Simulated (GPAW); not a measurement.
# HfPbO3 (Pm-3m) in GPAW: single point with PBEsol

Aim: the single point of HfPbO3 with PBEsol.

All numbers are computed with GPAW 26.7.0; they aren't measurements. Logs are shortened: lines on timing, memory, paths and dates and some standing lists are left out, and cuts for length are marked. The log counts tension as positive stress, the text compression.

## Step 1: The structure

The structure is cubic, space group Pm-3m (No. 221). Conventional cell: a = 4.155 Å, b = 4.155 Å, c = 4.155 Å, α = 90.00°, β = 90.00°, γ = 90.00°. Pb (site symmetry m-3m) is surrounded by 12 O at 2.94 Å. Hf (site symmetry m-3m) has 6 O at 2.08 Å as nearest neighbours. O (site symmetry 4/mmm) is surrounded by 2 Hf at 2.08 Å.

The cell comes from a database or a generator and needn't be the stable form of this composition.

## Step 2: Single point, PBEsol

run.py reads:

```python
from ase import Atoms
from ase.dft.bandgap import bandgap
from ase.io import write
from ase.units import GPa
from gpaw import GPAW, PW, setup_paths

setup_paths.insert(0, '.')

atoms = Atoms(['Pb', 'Hf', 'O', 'O', 'O'],
              cell=[[4.155481, 0.0, 0.0],
                    [0.0, 4.155481, 0.0],
                    [0.0, 0.0, 4.155481]],
              scaled_positions=[[0.0, 0.0, 0.0],
                                [0.5, 0.5, 0.5],
                                [0.5, 0.5, 0.0],
                                [0.5, 0.0, 0.5],
                                [0.0, 0.5, 0.5]],
              pbc=True)

calc = GPAW(mode=PW(600),
            xc='PBEsol',
            kpts={'size': (5, 5, 5), 'gamma': True},
            occupations={'name': 'fermi-dirac', 'width': 0.05},
            nbands=38,
            maxiter=120,
            txt='gpaw.txt')
atoms.calc = calc
energy = atoms.get_potential_energy()
forces = atoms.get_forces()
stress = atoms.get_stress()
calc.write('gs.gpw')
write('result.traj', atoms)
print(f'Energy: {energy:.6f} eV')
print('Forces (eV/A):')
print(forces.round(4))
print('Stress (GPa):', (stress / GPa).round(3))
print('Fermi level:', round(calc.get_fermi_level(), 4), 'eV')
print(f'Gap: {bandgap(calc)[0]:.4f} eV, direct: {bandgap(calc, direct=True)[0]:.4f} eV')
```

Potentials or basis: PAW data sets generated in the run's folder for this functional, pw.

Launch:

```sh
gpaw-setup -f PBEsol Hf O Pb
OMP_NUM_THREADS=1 python run.py
```

gpaw.txt:

```text
__  _  _
 | _ |_)|_||  |
 |__||  | ||/\| - 26.7.0

Input parameters:
  mode=PW(ecut=600.0),
  kpts=MonkhorstPack(size=(5, 5, 5), gamma=True),
  maxiter=120,
  nbands=38,
  occupations=Occupations(name='fermi-dirac', width=0.05),
  xc=XC(name='PBEsol')

Diagonalizing LCAO Hamiltonian
Converting LCAO to pw mode
    .---------.
   /|         |
  / |         |
 *  |         |
 |O |  Hf     |
 |  .---------.
 | /  O      /
 |/    O    /
 Pb--------*

Atoms  # Å, Bohr magnetons
|   | symbol |        x |        y |        z |    initial magnetic moments |
|---|--------|----------|----------|----------|-----------------------------|
| 0 |     Pb | 0.000000 | 0.000000 | 0.000000 | ( 0.0000,  0.0000,  0.0000) |
| 1 |     Hf | 2.077740 | 2.077740 | 2.077740 | ( 0.0000,  0.0000,  0.0000) |
| 2 |      O | 2.077740 | 2.077740 | 0.000000 | ( 0.0000,  0.0000,  0.0000) |
| 3 |      O | 2.077740 | 0.000000 | 2.077740 | ( 0.0000,  0.0000,  0.0000) |
| 4 |      O | 0.000000 | 2.077740 | 2.077740 | ( 0.0000,  0.0000,  0.0000) |

Unit cell  # Å
| periodic |        x |        y |        z |  lengths |    angles |
|----------|----------|----------|----------|----------|-----------|
|      yes | 4.155481 | 0.000000 | 0.000000 | 4.155481 | 90.000000 |
|      yes | 0.000000 | 4.155481 | 0.000000 | 4.155481 | 90.000000 |
|      yes | 0.000000 | 0.000000 | 4.155481 | 4.155481 | 90.000000 |

Number of symmetries: 48
Symmetry operations  # r_c * U_cc + t_c -> r_c
|    | kind |            matrix            |
|----|------|------------------------------|
|  0 |  E   |  1, 0, 0,  0, 1, 0,  0, 0, 1 |
|  1 |  σ   |  1, 0, 0,  0, 1, 0,  0, 0,-1 |
|  2 |  σ   |  1, 0, 0,  0, 0, 1,  0, 1, 0 |
|  3 |  C4  |  1, 0, 0,  0, 0, 1,  0,-1, 0 |
|  4 |  C4  |  1, 0, 0,  0, 0,-1,  0, 1, 0 |
|  5 |  σ   |  1, 0, 0,  0, 0,-1,  0,-1, 0 |
|  6 |  σ   |  1, 0, 0,  0,-1, 0,  0, 0, 1 |
|  7 |  C2  |  1, 0, 0,  0,-1, 0,  0, 0,-1 |
|  8 |  σ   |  0, 1, 0,  1, 0, 0,  0, 0, 1 |
|  9 |  C2  |  0, 1, 0,  1, 0, 0,  0, 0,-1 |
| 10 |  C3  |  0, 1, 0,  0, 0, 1,  1, 0, 0 |
| 11 |  S6  |  0, 1, 0,  0, 0, 1, -1, 0, 0 |
| 12 |  S6  |  0, 1, 0,  0, 0,-1,  1, 0, 0 |
| 13 |  C3  |  0, 1, 0,  0, 0,-1, -1, 0, 0 |
| 14 |  C4  |  0, 1, 0, -1, 0, 0,  0, 0, 1 |
| 15 |  S4  |  0, 1, 0, -1, 0, 0,  0, 0,-1 |
| 16 |  C3  |  0, 0, 1,  1, 0, 0,  0, 1, 0 |
| 17 |  S6  |  0, 0, 1,  1, 0, 0,  0,-1, 0 |
| 18 |  σ   |  0, 0, 1,  0, 1, 0,  1, 0, 0 |
| 19 |  C4  |  0, 0, 1,  0, 1, 0, -1, 0, 0 |
| 20 |  C2  |  0, 0, 1,  0,-1, 0,  1, 0, 0 |
| 21 |  S4  |  0, 0, 1,  0,-1, 0, -1, 0, 0 |
| 22 |  S6  |  0, 0, 1, -1, 0, 0,  0, 1, 0 |
| 23 |  C3  |  0, 0, 1, -1, 0, 0,  0,-1, 0 |
| 24 |  S6  |  0, 0,-1,  1, 0, 0,  0, 1, 0 |
| 25 |  C3  |  0, 0,-1,  1, 0, 0,  0,-1, 0 |
| 26 |  C4  |  0, 0,-1,  0, 1, 0,  1, 0, 0 |
| 27 |  σ   |  0, 0,-1,  0, 1, 0, -1, 0, 0 |
| 28 |  S4  |  0, 0,-1,  0,-1, 0,  1, 0, 0 |
| 29 |  C2  |  0, 0,-1,  0,-1, 0, -1, 0, 0 |
| 30 |  C3  |  0, 0,-1, -1, 0, 0,  0, 1, 0 |
| 31 |  S6  |  0, 0,-1, -1, 0, 0,  0,-1, 0 |
| 32 |  C4  |  0,-1, 0,  1, 0, 0,  0, 0, 1 |
| 33 |  S4  |  0,-1, 0,  1, 0, 0,  0, 0,-1 |
| 34 |  S6  |  0,-1, 0,  0, 0, 1,  1, 0, 0 |
| 35 |  C3  |  0,-1, 0,  0, 0, 1, -1, 0, 0 |
| 36 |  C3  |  0,-1, 0,  0, 0,-1,  1, 0, 0 |
| 37 |  S6  |  0,-1, 0,  0, 0,-1, -1, 0, 0 |
| 38 |  σ   |  0,-1, 0, -1, 0, 0,  0, 0, 1 |
| 39 |  C2  |  0,-1, 0, -1, 0, 0,  0, 0,-1 |
| 40 |  σ   | -1, 0, 0,  0, 1, 0,  0, 0, 1 |
| 41 |  C2  | -1, 0, 0,  0, 1, 0,  0, 0,-1 |
| 42 |  C2  | -1, 0, 0,  0, 0, 1,  0, 1, 0 |
| 43 |  S4  | -1, 0, 0,  0, 0, 1,  0,-1, 0 |
| 44 |  S4  | -1, 0, 0,  0, 0,-1,  0, 1, 0 |
| 45 |  C2  | -1, 0, 0,  0, 0,-1,  0,-1, 0 |
| 46 |  C2  | -1, 0, 0,  0,-1, 0,  0, 0, 1 |
| 47 |  i   | -1, 0, 0,  0,-1, 0,  0, 0,-1 |

BZ-sampling:
  Number of BZ points: 125
  Number of IBZ points: 10

  Monkhorst-Pack size: [5, 5, 5]
  Monkhorst-Pack shift: [0, 0, 0]

K-points  # in reciprocal-cell coordinates
|   |                                coordinates |     weight |
|---|--------------------------------------------|------------|
| 0 | (  0.00000000,   0.00000000,   0.00000000) | 0.00800000 |
| 1 | (  0.20000000,   0.00000000,   0.00000000) | 0.04800000 |
| 2 | (  0.20000000,   0.20000000,   0.00000000) | 0.09600000 |
| 3 | (  0.20000000,   0.20000000,   0.20000000) | 0.06400000 |
| 4 | (  0.40000000,   0.00000000,   0.00000000) | 0.04800000 |
| 5 | (  0.40000000,   0.20000000,   0.00000000) | 0.19200000 |
| 6 | (  0.40000000,   0.20000000,   0.20000000) | 0.19200000 |
| 7 | (  0.40000000,   0.40000000,   0.00000000) | 0.09600000 |
| 8 | (  0.40000000,   0.40000000,   0.20000000) | 0.19200000 |
| 9 | (  0.40000000,   0.40000000,   0.40000000) | 0.06400000 |

Plane wave coefficients: 2425
Cutoff: 600.0 eV

Spin-components: 1 (collinear spins)
Bands:           38
Projectors:      27
Spin-degeneracy: 2
Datatype:        complex128

Parallelization:
  kpt:    1
  domain: 1
  band:   1

Density:
  Valence electrons: 44.0
  Components: 1
  Grid points: [24 24 24]
  Charge: 0.0  # |e|

Potential:
  Grid points: [24 24 24]

species:
  Pb:
    name:    Lead
    Z:       82.0
    valence: 14
    core:    68
    charge:  0.0  # [|e|]
    compensation charges:
      type: gauss
      rc: 0.38  # [Å]
      lmax: 2
    cutoffs:
      filter: 2.36  # [Å]
      core: 2.43  # [Å]
    projectors
    | kind |    occ | energy [eV] | rcut [Å] |
    |------|--------|-------------|----------|
    |   6s |  2.000 |     -12.024 |    1.259 |
    |   6p |  2.000 |      -3.525 |    1.275 |
    |   5d | 10.000 |     -21.194 |    1.217 |
    |    s |        |      15.187 |    1.259 |
    |    p |        |      23.686 |    1.275 |
    |    d |        |       6.017 |    1.217 |

    Using partial waves for Pb as LCAO basis

  Hf:
    name:    Hafnium
    Z:       72.0
    valence: 12
    core:    60
    charge:  0.0  # [|e|]
    compensation charges:
      type: gauss
      rc: 0.41  # [Å]
      lmax: 2
    cutoffs:
      filter: 2.36  # [Å]
      core: 4.02  # [Å]
    projectors
    | kind |    occ | energy [eV] | rcut [Å] |
    |------|--------|-------------|----------|
    |   5s |  2.000 |     -66.855 |    1.397 |
    |   6s |  2.000 |      -5.120 |    1.397 |
    |   5p |  6.000 |     -35.615 |    1.307 |
    |   6p |  0.000 |      -1.375 |    1.307 |
    |   5d |  2.000 |      -2.724 |    1.334 |
    |    d |        |      24.487 |    1.334 |

    Using partial waves for Hf as LCAO basis

  O:
    name:    Oxygen
    Z:       8.0
    valence: 6
    core:    2
    charge:  0.0  # [|e|]
    compensation charges:
      type: gauss
      rc: 0.21  # [Å]
      lmax: 2
    cutoffs:
      filter: 1.17  # [Å]
      core: 0.83  # [Å]
    projectors
    | kind |    occ | energy [eV] | rcut [Å] |
    |------|--------|-------------|----------|
    |   2s |  2.000 |     -23.808 |    0.688 |
    |   2p |  4.000 |      -8.972 |    0.598 |
    |    s |        |       3.404 |    0.688 |
    |    p |        |      18.239 |    0.598 |
    |    d |        |       0.000 |    0.619 |

    Using partial waves for O as LCAO basis

Reference energy: -982987.270387  # eV

eigensolver:
  PPCG
  Converge bands: occupied
  niter=2

density mixing:
  MSR1-Mixer
  Pratt-step length: 0.05
  Maximum mixing coefficient: 0.75
  Old densities: 10
  SVD Regularization: 0.005
  Good broyden scale: 1.0
  Trust region scale: 1.0
  Backstep threshold: 4.0
  History deletion threshold: 6.0
  Fourier metric: weight=20.0, sigma=0.015

occupation numbers:
  Fermi-Dirac:
    width: 0.0500  # eV

poisson solver:
  ecut: 4800.0  # eV

xc functional:
  name: PBEsol with 2 nearest neighbor stencil

convergence criteria:
- Maximum [total energy] change in last 3 cyles: 0.0005 eV / valence electron
- Maximum integral of absolute [dens]ity change: 0.0001 electrons / valence electron
- Maximum integral of absolute [eigenst]ate change: 4e-08 eV^2 / valence electron
maximum number of iterations: 120

SCF iterations
|iter     | |      energy | eigst |  dens |
|---------|-|-------------|-------|-------|
|iter:   1| |  -46.992457 | +0.02 |       |
|iter:   2| |  -45.261208 | -1.45 | -0.88 |
|iter:   3| |  -41.014269 | -0.88 | -0.94 |
|iter:   4| |  -40.960073 | -2.70 | -1.51 |
|iter:   5| |  -40.943699 | -3.22 | -1.75 |
|iter:   6| |  -40.943957c| -4.92 | -2.64 |
|iter:   7| |  -40.944028c| -5.65 | -3.06 |
|iter:   8| |  -40.944028c| -7.36 | -4.10c|
|iter:   9| |  -40.944028c| -7.47c| -4.55c|

Converged in 9 steps
Energy contributions relative to reference atoms: (reference = -982987.270387)

Energy contributions:
  Kinetic:          41.739668
  Coulomb:         -47.454856
  Zero:              0.201651
  External:          0.000000
  Xc:              -35.430491
  Entropy:          -0.000000
  Spinorbit:         0.000000
  ----------------------------
  Free energy:     -40.944028
  Extrapolated:    -40.944028

dipole moment: (-29.234548, -29.234548, -29.234548)  # |e|*Ang

Fermi level: 7.040
Eigenvalues  # (at kpt = [0.000, 0.000, 0.000])
| band index |      eig [eV] | occ [0-2] |
|------------|---------------|-----------|
|          0 |       -53.748 |     2.000 |
|        ... |               |           |
|         14 |         3.315 |     2.000 |
|         15 |         3.315 |     2.000 |
|         16 |         5.051 |     2.000 |
|         17 |         5.051 |     2.000 |
|         18 |         5.051 |     2.000 |
|         19 |         5.569 |     2.000 |
[... 8 lines left out ...]
|         28 |        14.305 |     0.000 |
|         29 |        14.305 |     0.000 |
|        ... |               |           |
|         37 |        23.825 |     0.000 |

Gap: 2.835 eV
Transition (v -> c):
  (s=0, k=9, n=21, [0.40, 0.40, 0.40]) -> (s=0, k=4, n=22, [0.40, 0.00, 0.00])
Direct/indirect transitions are different
Direct gap: 3.030 eV
Transition at: (s=0, k=4, n=21, [0.40, 0.00, 0.00])

Forces  # eV/Ang
|        x |        y |        z |
|----------|----------|----------|
|  0.00000 |  0.00000 |  0.00000 |  # Pb   0
|  0.00000 |  0.00000 |  0.00000 |  # Hf   1
| -0.00000 | -0.00000 | -0.00000 |  # O    2
| -0.00000 |  0.00000 | -0.00000 |  # O    3
| -0.00000 | -0.00000 | -0.00000 |  # O    4

Stress tensor  # eV/Ang^3
|        x |        y |        z |
|----------|----------|----------|
| 0.048721 | 0.000000 | 0.000000 |
| 0.000000 | 0.048721 | 0.000000 |
| 0.000000 | 0.000000 | 0.048721 |

# Writing to gs.gpw (mode='')
```

Wall time 20 s (1 thread of Arm Neoverse V2, shared host); peak memory 0.18 GiB.

What came out:

* Free energy: -40.9440 eV
* Pressure: -7.8 GPa
* Band gap on the k mesh: 2.83 eV, indirect (least direct gap 3.03 eV)

Levels at points of the mesh, in eV from the valence-band top:
| k point | band 18 | band 19 | band 20 | band 21 | band 22 | band 23 | band 24 | band 25 | band 26 | band 27 |
| --- | --- | --- | --- | --- | --- | --- | --- | --- | --- | --- |
| (0.00, 0.00, 0.00) | -0.86 | -0.86 | -0.34 | -0.34 | -0.34 | 4.22 | 4.22 | 4.22 | 6.52 | 6.52 |

Caveat: the cutoff is short for stress and forces, so pressures can be off by a GPa or more; spin-orbit coupling is left out, which as a rule narrows the gap of such compounds by several tenths of an eV; an odd mesh through Γ misses points on the zone boundary, where band edges often lie. As with any semilocal functional, this PBEsol gap is likely too small.
